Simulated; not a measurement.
**CaZn₂Sb₂, one cell by several methods**

```yaml
crystal:
  lattice:
    - [4.44100, 0.00000, 0.00000]
    - [-2.22050, 3.84602, 0.00000]
    - [0.00000, 0.00000, 7.46400]
  atoms:
    - { symbol: Ca, position: [0.00000, 0.00000, 0.00000] }
    - { symbol: Zn, position: [0.33333, 0.66667, 0.63070] }
    - { symbol: Zn, position: [0.66667, 0.33333, 0.36930] }
    - { symbol: Sb, position: [0.33333, 0.66667, 0.25710] }
    - { symbol: Sb, position: [0.66667, 0.33333, 0.74290] }
```

Atoms are numbered in the order listed.

The cell is COD entry 7221359, as deposited and not checked against the literature; nothing was relaxed.

No spin–orbit coupling, which matters for the heavy atoms here.

All numbers are computed: DFT, PBE, PAW with the program's default frozen-core files, scalar-relativistic; DFT, PBE, all-electron PAW with datasets made for the crystal, scalar-relativistic; DFT, PBE, all-electron LAPW, scalar-relativistic.

For PAW: a Γ-centred 7×7×4 k mesh, Fermi–Dirac smearing of 0.05 eV, cutoff 420 eV, no spin polarisation. The crystal-made all-electron datasets (AE datasets) take a cutoff of 240 eV at this cell. LAPW targets a basis error of 1 meV/atom. The runs share mesh, smearing and spin set-up. Plane-wave (PAW) pressures include the program's estimate of the Pulay term.

Stress and pressure are positive in compression.

Spin–orbit coupling is left out, which moves gradients at and beside heavy atoms by some per cent and at worst by a factor of two.

In a metal, gradients converge slowly with the k mesh: the values move by tens of per cent from one mesh to another, at times in sign, so only the comparison on one mesh counts.

Levels count from the Fermi level.

```tsv
quantity	PAW	AE datasets	LAPW
pressure (GPa)	1.24	1.24	1.24
stress xx (GPa)	1.48	1.48	1.48
stress zz (GPa)	0.76	0.76	0.76
force on Zn2, z (eV/Å)	0.020	0.020	0.020
force on Sb4, z (eV/Å)	-0.060	-0.062	-0.061
highest filled level at Γ (eV)	-0.160	-0.160	-0.160
lowest empty level at Γ (eV)	0.092	0.091	0.091
highest filled level at M (eV)	-1.386	-1.387	-1.387
lowest empty level at M (eV)	0.198	0.197	0.197
field gradient Vzz at Zn2 (10²¹ V/m²)	0.84	0.85	–
field gradient Vzz at Sb4 (10²¹ V/m²)	-1.88	-1.86	–
```

PAW's pressure differs from the LAPW value by about 0.01 GPa or less.

Cost: 3 timed runs behind this (inputs of 5 atoms) needed 46 s to 1.7 min of wall time each, on 2 threads (processor not recorded). The program was a development build.
